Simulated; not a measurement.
**A vibration from a frozen displacement in SiNi2**

Theory: DFT r2SCAN, scalar-relativistic, plane waves, PAW. Cutoff 500 eV, Γ-centred 12×12×10 k-points, Gaussian smearing of 0.15 eV. No spin polarisation. A magnetic state may lie lower. Energies are free energies at this smearing, counted from the undisturbed cell; pressure is positive in compression.

Reference structure (relaxed at this level; it needn't be the usual structure):

```yaml
crystal:
  lattice:
    - [3.86955, 0.00000, 0.00000]
    - [-1.93477, 3.35112, 0.00000]
    - [0.00000, 0.00000, 4.92681]
  atoms:
    - { symbol: Si, position: [0.33333, 0.66667, 0.75000] }
    - { symbol: Si, position: [0.66667, 0.33333, 0.25000] }
    - { symbol: Ni, position: [0.00000, 0.00000, 0.00000] }
    - { symbol: Ni, position: [0.00000, 0.00000, 0.50000] }
    - { symbol: Ni, position: [0.33333, 0.66667, 0.25000] }
    - { symbol: Ni, position: [0.66667, 0.33333, 0.75000] }
```

Every Ni atom is moved by x along the Cartesian unit vector (0.000, 0.000, -1.000); the cell and all other atoms stay fixed. The cell's volume is 63.89 Å³; the moved atoms weigh 234.774 u together and the others 56.170 u.

| x (Å) | ΔE (meV/cell) | total force on the moved atoms along the move (eV/Å) | pressure (GPa) |
| --- | --- | --- | --- |
| -0.1000 | 27.14 | 0.5646 | 0.5353 |
| -0.0500 | 6.58 | 0.2658 | 0.1678 |
| 0.0000 | 0.00 | 0.0000 | 0.0464 |
| 0.0250 | 1.63 | -0.1310 | 0.0767 |
| 0.0750 | 15.00 | -0.4092 | 0.3204 |

What frequency belongs to this motion?

The force constant is k = −dF/dx = 5.265 eV/Å², from the parabola through x = -0.0500, 0 and 0.0250. In every cell the moved atoms swing against the rest, so the mass is μ = m₁m₂/(m₁ + m₂) = 45.326 u, and ν̃ = 521.5 cm⁻¹ × √(|k|/μ) = 178 cm⁻¹. The pattern needn't be a normal mode: ν̃² is then a weighted mean of the squared nonzero frequencies at the zone centre of this cell, so it lies between the lowest and the highest of them.

How far does the harmonic law reach?

At x = -0.100 Å, kx²/2 = 26.33 meV against the computed 27.14 meV (+3.1 %): the well is still close to harmonic there.

In a metal these slopes depend on the k mesh and the smearing.

Cost: 5 runs of about 5.2 core-minutes in all, on Intel Xeon Platinum 8488C (Sapphire Rapids) (shared hosts).

The positive curvature shows that the structure resists a rigid shift of the nickel sublattice against silicon along the hexagonal axis. Inversion symmetry makes the energy even in the displacement, so the leading anharmonic term is quartic. The force grows slightly faster than linearly in both directions, probably because short-range repulsion in the compressed Ni–Si contacts outweighs the softening of the stretched ones.

The pressure also rises with displacement of either sign, which means that expanding the cell would soften this motion, the usual sign of a positive Grüneisen parameter.

The motion has the symmetry of a polar optical mode, but metallic screening removes the long-range field that would split it in an insulator. Because nickel occupies two inequivalent sites, the true modes of this symmetry also contain motion of the two nickel sublattices against each other, so 178 cm⁻¹ shouldn't be assigned to a single observed line. Nor does the restoring force settle whether this hexagonal form is stable against other distortions or against the orthorhombic form known at room temperature.
